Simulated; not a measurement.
The system is Ti2CuNi.

```xyz
4
Lattice="2.8737 0.0000 0.0000 0.0000 4.2511 0.0000 0.0000 0.0000 4.5226" Properties=species:S:1:pos:R:3 pbc="T T T"
Cu    0.0000    2.1256    1.4025
Ni    0.0000    0.0000    3.1184
Ti    1.4369    2.1256    3.5247
Ti    1.4369    0.0000    0.9997
```

The cell comes from a database or a generator and needn't be the stable form of this composition.

* Program: an electronic-structure code
* Task: single point
* Functional: PBEsol
* Potentials or basis: all-electron LAPW, scalar-relativistic
* Cutoff: 286 eV (chosen from the basis error)
* Basis error allowed: 0.001 eV/atom
* k mesh: 9 × 6 × 6
* Occupations: fermi-dirac, width 0.05 eV
* Spin: collinear spin, ferromagnetic start
* Starting moments: [0.6, 1.0, 1.0, 1.0] μB

On this cell: pressure -4.1 GPa; largest force 0.152 eV/Å; net moment 0.00 μB per cell; band gap on the k mesh none (metal or under the smearing width).

The same run follows on a disturbed copy (atoms moved at random, drawn with an rms of 0.05 Å):

```
Cu Ni Ti
1.0
     2.87372    0.00000    0.00000
     0.00000    4.25110    0.00000
     0.00000    0.00000    4.52262
Cu Ni Ti
1 1 2
Cartesian
  0.0083 2.1163 1.4461
  -0.0283 0.0474 3.1143
  1.4646 2.1404 3.5845
  1.4367 -0.0266 0.9906
```

**Question.** What does the disturbed cell give?

**Answer.** The energy (extrapolated to zero smearing) moves by +3.5 meV/atom; pressure -4.4 GPa; largest force 0.349 eV/Å; net moment 0.00 μB per cell; band gap on the k mesh none (metal or under the smearing width).

Forces on the atoms (eV/Å):
```
Cu   0.011 -0.068  0.150
Ni   0.164 -0.128 -0.060
Ti  -0.122 -0.019 -0.326
Ti  -0.053  0.215  0.237
```

Stress tensor (GPa, compression positive):
```
-6.08 -0.03 -0.25
-0.03 -4.12 -0.30
-0.25 -0.30 -2.94
```

Caveats: the starting moments weren't kept.

Timing: of two timed runs behind this (PBEsol single point; inputs of 4 atoms), the shorter took 32 s of wall time and the longer 70 s, on 4 threads of AMD EPYC 9R45 (Zen 5). Launch command: `dft run input.yaml --threads 4 --pin off --max-ram 12288MiB --backend cpu --events-out ev --progress --plain --runs-dir out`. The hosts were shared, so the times are rough. The program was a development build.
